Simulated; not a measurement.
Input deck for the program, then the block of the output on the nuclei.

The cell is a Materials Project structure (computed, not necessarily an observed phase), taken as it stands.

```yaml
crystal:
  lattice:
    - [4.7106090907, 0.0, 0.0]
    - [0.6228414492, 7.8508181165, 0.0]
    - [0.6732942498, 3.7778244838, 7.0333013315]
  atoms:
    - { symbol: S, position: [0.0, 0.0, 0.0] }
    - { symbol: S, position: [0.4133886, 0.66647762, 0.66973712] }
    - { symbol: S, position: [0.5866114, 0.33352238, 0.33026288] }
    - { symbol: F, position: [0.12284519, 0.90887129, 0.20366293] }
    - { symbol: F, position: [0.87715481, 0.09112871, 0.79633707] }
    - { symbol: F, position: [0.87554968, 0.79960286, 0.05165016] }
    - { symbol: F, position: [0.12445032, 0.20039714, 0.94834984] }
    - { symbol: F, position: [0.71289753, 0.05977657, 0.07869289] }
    - { symbol: F, position: [0.28710247, 0.94022343, 0.92130711] }
    - { symbol: F, position: [0.23695856, 0.58959883, 0.86637823] }
    - { symbol: F, position: [0.76304144, 0.41040117, 0.13362177] }
    - { symbol: F, position: [0.5898417, 0.74344306, 0.4731024] }
    - { symbol: F, position: [0.4101583, 0.25655694, 0.5268976] }
    - { symbol: F, position: [0.18973939, 0.58369889, 0.59448421] }
    - { symbol: F, position: [0.81026061, 0.41630111, 0.40551579] }
    - { symbol: F, position: [0.63710635, 0.74928031, 0.74494178] }
    - { symbol: F, position: [0.36289365, 0.25071969, 0.25505822] }
    - { symbol: F, position: [0.23399627, 0.86457776, 0.59247663] }
    - { symbol: F, position: [0.76600373, 0.13542224, 0.40752337] }
    - { symbol: F, position: [0.59252122, 0.46825168, 0.74704231] }
    - { symbol: F, position: [0.40747878, 0.53174832, 0.25295769] }
kpoints:
  mp_grid: { grid: [5, 4, 3] }
scf:
  occupations: { method: fermi_dirac, width: 0.02 }
hamiltonian:
  xc: pbe
  pseudopotentials: { kind: paw }
output:
  forces: true
  stress: true
  populations: true
  efg: { quadrupole_moments_barn: { S: -0.0694 }, contact_densities: true }
```

```sh
dft run input.yaml --threads 1 --pin off --max-ram 2560MiB --backend cpu --events-out ev --progress --plain --runs-dir out
```

Of the output, the block on the nuclei alone is shown; the set-up, the SCF iterations, energies, forces and stress are cut. One atom of each set with nearly equal values is shown.

```
--- PAW observables at the nuclei: V_zz in 10²¹ V/m², potentials from the cell's mean, atoms counted from 1 ---
  atom   1  S  V_zz =    -0.015176   η = 0.4225   by run symmetry: allowed   C_q = +0.0255 MHz
            electrostatic potential = -1617.573495 V   contact ρ = 19754.476875 e/Å³
  atom   2  S  V_zz =    +0.007679   η = 0.5185   by run symmetry: allowed   C_q = -0.0129 MHz
            electrostatic potential = -1617.576146 V   contact ρ = 19754.486587 e/Å³
  atom   4  F  V_zz =   +27.944397   η = 0.0019   by run symmetry: allowed
            electrostatic potential = -732.225168 V   contact ρ = 3130.200449 e/Å³
  atom  10  F  V_zz =   +27.958348   η = 0.0028   by run symmetry: allowed
            electrostatic potential = -732.232817 V   contact ρ = 3130.213143 e/Å³
  atom  12  F  V_zz =   +27.991436   η = 0.0008   by run symmetry: allowed
            electrostatic potential = -732.233504 V   contact ρ = 3130.202964 e/Å³
  atom  16  F  V_zz =   +27.974176   η = 0.0020   by run symmetry: allowed
            electrostatic potential = -732.233369 V   contact ρ = 3130.210883 e/Å³
```

The run took 57 s of wall time (57 s of CPU time) and 0.78 GiB at its peak, on 1 thread of Arm Neoverse V2 (aarch64; 8 cores open to the job, memory cap 2.5 GiB, no GPU), a shared host with a load of 0.4 a core.

At this cell the PBE pressure is 5 GPa, so with PBE the cell would grow if it were relaxed. The entry's cell may itself be off. The largest force is 0.5 eV/Å, so the atoms aren't at the calculated equilibrium and relaxing them would move these values.
